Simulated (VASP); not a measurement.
# GaN (P1) in VASP: notebook

Runs on GaN. Level: LDA. Tasks: core levels, phonons.

Everything below comes from runs of VASP 6.6.1. Logs are shortened: lines on timing, memory, paths and dates and some standing lists are left out, and cuts for length are marked.

## (1) The cell of the first run

The typed cell holds 2 atoms: a = 3.025 Å, b = 3.257 Å, c = 3.307 Å, α = 51.39°, β = 57.00°, γ = 57.50°.

The cell comes from a database or a generator and needn't be the stable form of this composition.

## (2) Core levels, LDA

INCAR reads:

```
PREC = Accurate ; ENCUT = 520
EDIFF = 1E-6 ; ISMEAR = 0
SIGMA = 0.02 ; LREAL = False
LASPH = True ; NELM = 100
ALGO = Fast ; ISIF = 2
LWAVE = False ; LCHARG = False
GGA = CA ; ICORELEVEL = 1
```

KPOINTS reads:

```
regular mesh
0
Gamma
  11 11 11
```

POSCAR reads:

```
GaN
1.0
    0.1762338800      2.1539029300      2.1171775100
    2.4553356000      0.1589258100      2.1344855800
    2.4741068700      2.1899822700      0.1401545300
Ga N
1 1
Direct
    0.9615268000      0.0024705200      0.0485925200
    0.7884732000      0.7475294800      0.7014074800
```

Potentials or basis: VASP PAW LDA potentials, release 64 (Ga_d, N).

Command:

```console
cat potpaw_LDA.64/Ga_d/POTCAR potpaw_LDA.64/N/POTCAR > POTCAR
mpirun -np 1 vasp_std > vasp.out
```

OUTCAR:

```text
PREC = Accurate
   ENCUT = 520
   EDIFF = 1E-6
   ISMEAR = 0
   LREAL = False
   LASPH = True
   NELM = 100
   ISIF = 2
   GGA = CA

 ion  position               nearest neighbor table
   1  0.962  0.002  0.049-   2 1.62   2 1.81   2 2.02   2 2.14
   2  0.788  0.748  0.701-   1 1.62   1 1.81   1 2.02   1 2.14

  LATTYP: Found a triclinic cell.
 ALAT       =     2.8465591582
 B/A-ratio  =     1.8080536065
 C/A-ratio  =     1.9591539001
 COS(alpha) =     0.0043318562
 COS(beta)  =     0.5212124269
 COS(gamma) =     0.8184643956

  Lattice vectors:

 A1 = (  -0.0187712700,  -2.0310564600,   1.9943310500)
 A2 = (   2.4365643300,  -1.8721306500,   4.1288166300)
 A3 = (  -4.7719798600,  -2.2260616100,   1.8368684500)

Analysis of symmetry for initial positions (statically):
=====================================================================
 Subroutine PRICEL returns:
 Original cell was already a primitive cell.

 Routine SETGRP: Setting up the symmetry group for a
 triclinic supercell.

 Subroutine GETGRP returns: Found  1 space group operations
 (whereof  1 operations were pure point group operations)
 out of a pool of  2 trial point group operations.

The static configuration has the point symmetry C_1 .

Analysis of symmetry for dynamics (positions and initial velocities):
=====================================================================
 Subroutine PRICEL returns:
 Original cell was already a primitive cell.

 Routine SETGRP: Setting up the symmetry group for a
 triclinic supercell.

 Subroutine GETGRP returns: Found  1 space group operations
 (whereof  1 operations were pure point group operations)
 out of a pool of  2 trial point group operations.

The dynamic configuration has the point symmetry C_1 .

 Subroutine INISYM returns: Found  1 space group operations
 (whereof  1 operations are pure point group operations),
 and found     1 'primitive' translations

----------------------------------------------------------------------------------------

                                     Primitive cell

  volume of cell :      20.3654

  direct lattice vectors                    reciprocal lattice vectors
     0.176233880  2.153902930  2.117177510    -0.228436559  0.242411588  0.244725456
     2.455335600  0.158925810  2.134485580     0.212845959 -0.255993636  0.242716905
     2.474106870  2.189982270  0.140154530     0.209227017  0.236784094 -0.258307506

  length of vectors
     3.025358957  3.257293203  3.307093957     0.413324556  0.412004418  0.408124270

  position of ions in fractional coordinates (direct lattice)
     0.961526800  0.002470520  0.048592520
     0.788473200  0.747529480  0.701407480

  ion indices of the primitive-cell ions
   primitive index   ion index
                 1           1
                 2           2

----------------------------------------------------------------------------------------

 KPOINTS: regular mesh

Automatic generation of k-mesh.
 Grid dimensions read from file:
 generate k-points for:   11   11   11

 Generating k-lattice:

  Cartesian coordinates                     Fractional coordinates (reciprocal lattice)
    -0.020766960  0.022037417  0.022247769     0.090909091  0.000000000  0.000000000
     0.019349633 -0.023272149  0.022065173    -0.000000000  0.090909091 -0.000000000
     0.019020638  0.021525827 -0.023482501     0.000000000  0.000000000  0.090909091

  Length of vectors
     0.037574960  0.037454947  0.037102206

  Shift w.r.t. Gamma in fractional coordinates (k-lattice)
     0.000000000  0.000000000  0.000000000

 Subroutine IBZKPT returns following result:
 ===========================================

 Found    666 irreducible k-points:

 Following reciprocal coordinates:
            Coordinates               Weight
  0.000000  0.000000  0.000000      1.000000
  0.090909  0.000000  0.000000      2.000000
  0.181818 -0.000000  0.000000      2.000000
  0.272727  0.000000  0.000000      2.000000
  0.363636 -0.000000  0.000000      2.000000
  0.454545 -0.000000  0.000000      2.000000
[... 16 lines left out ...]
  0.454545  0.181818  0.000000      2.000000
 -0.454545  0.181818 -0.000000      2.000000
 [... further k-points ...]
   k-points           NKPTS =    666   k-points in BZ     NKDIM =    666   number of bands    NBANDS=     13
   number of dos      NEDOS =    301   number of ions     NIONS =      2
   total plane-waves  NPLWV =  16128
   dimension x,y,z NGX =    24 NGY =   24 NGZ =   28
   dimension x,y,z NGXF=    48 NGYF=   48 NGZF=   56
   ions per type =               1   1
   NGX,Y,Z   is equivalent  to a cutoff of  13.19, 12.25, 14.08 a.u.
   NGXF,Y,Z  is equivalent  to a cutoff of  26.38, 24.50, 28.15 a.u.
 SYSTEM =  unknown system
   PREC   = accura    normal or accurate (medium, high low for compatibility)
   ISTART =      0    job   : 0-new  1-cont  2-samecut
   ICHARG =      2    charge: 1-file 2-atom 10-const
   ISPIN  =      1    spin polarized calculation?
   LNONCOLLINEAR =      F non collinear calculations
   LSORBIT =      F    spin-orbit coupling
   LASPH  =      T    aspherical Exc in radial PAW
   ENCUT  =  520.0 eV  38.22 Ry    6.18 a.u.   5.63  6.06  6.15*2*pi/ulx,y,z
   NELM   =    100;   NELMIN=  2; NELMDL= -5     # of ELM steps
   EDIFF  = 0.1E-05   stopping-criterion for ELM
   LREAL  =      F    real-space projection
   EDIFFG = 0.1E-04   stopping-criterion for IOM
   NSW    =      0    number of steps for IOM
   IBRION =     -1    ionic relax: 0-MD 1-quasi-New 2-CG
   NFREE  =      0    steps in history (QN), initial steepest desc. (CG)
   ISIF   =      2    stress and relaxation
   ISYM   =      2    0-nonsym 1-usesym 2-fastsym
   POTIM  = 0.5000    time-step for ionic-motion
   TEBEG  =    0.0;   TEEND  =   0.0 temperature during run
   PSTRESS=    0.0 pullay stress
   NELECT =      18.0000    total number of electrons
   NUPDOWN=      -1.0000    fix difference up-down
   EMIN   =  10.00;   EMAX   =-10.00  energy-range for DOS
   EFERMI =   0.00;   METHOD = LEGACY
   ISMEAR =     0;   SIGMA  =   0.02  broadening in eV -4-tet -1-fermi 0-gaus
   EFERMI_NEDOS =   21; number of points for ismear=-14 and -15
   IALGO  =     68    algorithm
   IMIX   =      4    mixing-type and parameters
     AMIX     =   0.40;   BMIX     =  1.00
     AMIX_MAG =   1.60;   BMIX_MAG =  1.00
  volume/ion in A,a.u.               =      10.18        68.72
  Fermi-wavevector in a.u.,A,eV,Ry     =   1.571090  2.968930 33.583583  2.468324
  Thomas-Fermi vector in A             =   2.672726
   LORBIT       =      0    0 simple, 1 ext, 2 COOP (PROOUT), +10 PAW based schemes
   GGA     = CA    functional components
   LHFCALC =     F    Hartree Fock is set to
   AEXX    =    0.0000 exact exchange contribution
   IVDW    =     0    specifies the selected vdW correction
   LEPSILON=     F    determine dielectric tensor
   LRPA    =     F    only Hartree local field effects (RPA)
 non-spin polarized calculation
 RMM-DIIS sequential band-by-band and
 Gauss-broadening in eV      SIGMA  =   0.02
  energy-cutoff  :      520.00
  volume of cell :       20.37
 maximum number of plane-waves:       561
   NGX = 11   NGY = 13   NGZ = 13

 number of electron      18.0000001 magnetization

 Free energy of the ion-electron system (eV)
  ---------------------------------------------------
  ext. energy  EPLUGINS =         0.00000000
  ---------------------------------------------------
  free energy    TOTEN  =       -12.52386249 eV

  energy without entropy =      -12.52386249  energy(sigma->0) =      -12.52386249

 the core state eigenenergies are
   1-  1s -10164.8057  2s  -1244.0499  2p  -1083.5381  3s   -134.5552  3p    -86.0476

   2-  1s   -364.7755

 E-fermi :   6.8791     XC(G=0): -12.7423

 val. band max:        6.7173409232   @ k =   0.0000   0.0000   0.0000
 cond. band min:       8.4584213101   @ k =   0.0000   0.0000   0.0000
 fundamental gap:      1.7410803869
 Fermi energy:         6.8790826946

 k-point     1 :       0.0000    0.0000    0.0000
  band No.  band energies     occupation
      1     -10.8991      2.00000
      2      -7.6252      2.00000
      3      -7.5157      2.00000
      4      -7.3841      2.00000
      5      -7.1176      2.00000
      6      -7.0648      2.00000
      7       5.8305      2.00000
      8       6.4166      2.00000
      9       6.7173      2.00000
     10       8.4584      0.00000
     11      16.3020      0.00000
     12      18.1864      0.00000
     13      19.0822      0.00000

 k-point     2 :       0.0909    0.0000    0.0000
  band No.  band energies     occupation
      1     -10.7961      2.00000
      2      -7.6130      2.00000
      3      -7.4950      2.00000
      4      -7.3559      2.00000
      5      -7.1098      2.00000
      6      -7.0661      2.00000
      7       5.4897      2.00000
      8       5.9223      2.00000
      9       6.4366      2.00000
     10       9.1692      0.00000
     11      15.9391      0.00000
     12      17.9393      0.00000
     13      19.3561      0.00000

 k-point     3 :       0.1818   -0.0000    0.0000
  band No.  band energies     occupation
      1     -10.5239      2.00000
      2      -7.5845      2.00000
      3      -7.4717      2.00000
      4      -7.2426      2.00000
      5      -7.0731      2.00000
      6      -7.0373      2.00000
      7       3.9930      2.00000
      8       5.5308      2.00000
      9       6.2130      2.00000
     10      10.0342      0.00000
     11      15.0217      0.00000
     12      17.7525      0.00000
     13      19.8050      0.00000
[... 209 lines left out ...]
 k-point    17 :      -0.0909    0.0909    0.0000
  band No.  band energies     occupation
      1     -10.6295      2.00000
      2      -7.6255      2.00000
      3      -7.4149      2.00000
      4      -7.3179      2.00000
      5      -7.1029      2.00000
      6      -7.0611      2.00000
      7       4.8393      2.00000
      8       5.7138      2.00000
      9       6.0430      2.00000
     10       9.7120      0.00000
     11      16.0200      0.00000
     12      17.3038      0.00000
     13      18.9519      0.00000

 k-point    18 :       0.0000    0.1818   -0.0000
  band No.  band energies     occupation
      1     -10.4801      2.00000
      2      -7.6136      2.00000
      3      -7.3579      2.00000
      4      -7.2725      2.00000
      5      -7.0894      2.00000
      6      -7.0750      2.00000
      7       3.9983      2.00000
      8       5.2821      2.00000
      9       6.4125      2.00000
     10       9.9620      0.00000
     11      16.2623      0.00000
     12      17.1097      0.00000
     13      18.9059      0.00000

------------------------ aborting loop because EDIFF is reached ----------------------------------------

  FORCE on cell =-STRESS in cart. coord.  units (eV):
  Direction    XX          YY          ZZ          XY          YZ          ZX
  --------------------------------------------------------------------------------------
  -------------------------------------------------------------------------------------
  Total        3.1016742      7.2091707      5.8659466      2.1409982     -6.3940007     -3.6913988
  in kB      244.0129814    567.1553861    461.4820970    168.4352767   -503.0248351   -290.4074294
  external PRESSURE =     424.2168215 kB  Pullay stress =       0.0000000 kB

 VOLUME and BASIS-vectors are now :
 -----------------------------------------------------------------------------
  energy-cutoff  :      520.00
  volume of cell :       20.37
      direct lattice vectors                 reciprocal lattice vectors
     0.176233880  2.153902930  2.117177510    -0.228436559  0.242411588  0.244725456
     2.455335600  0.158925810  2.134485580     0.212845959 -0.255993636  0.242716905
     2.474106870  2.189982270  0.140154530     0.209227017  0.236784094 -0.258307506

 POSITION                                       TOTAL-FORCE (eV/Angst)
 -----------------------------------------------------------------------------------
      0.29574      2.17784      2.04781        -6.052573     -3.902804      3.483239
      3.70975      3.35317      3.36323         6.052573      3.902804     -3.483239
 -----------------------------------------------------------------------------------
    total drift:                               -0.000498     -0.000045     -0.000625

  FREE ENERGIE OF THE ION-ELECTRON SYSTEM (eV)
  ---------------------------------------------------
  free  energy   TOTEN  =       -12.5238624903 eV

  energy  without entropy=      -12.5238624903  energy(sigma->0) =      -12.52386249
```

It took 2.7 min on 1 thread of Intel Xeon Platinum 8259CL at 2.50GHz (Skylake/Cascade Lake), shared host; peak memory 0.29 GiB.

What came out:

```
Free energy            : -12.5239 eV
Pressure               : 42.4 GPa
Largest force          : 8.000 eV/Å
Band gap on the k mesh : 1.74 eV, direct
```

Forces on the atoms (eV/Å):
```
Ga  -6.053 -3.903  3.483
N    6.053  3.903 -3.483
```

Core levels (eV, on the scale of the bands):
```tsv
atom	levels
1 Ga	1s -10164.8, 2s -1244.0, 2p -1083.5, 3s -134.6, 3p -86.0
2 N	1s -364.8
```

Caveat: so large a pressure means that the cell lies far from this level's equilibrium, or that cutoff or potentials fall short; an odd mesh through Γ misses points on the zone boundary, where band edges often lie; forces of over 1 eV/Å show positions far from the minimum, so gaps and moduli don't describe the material at rest.

(Part 1 of 2 ends here.)
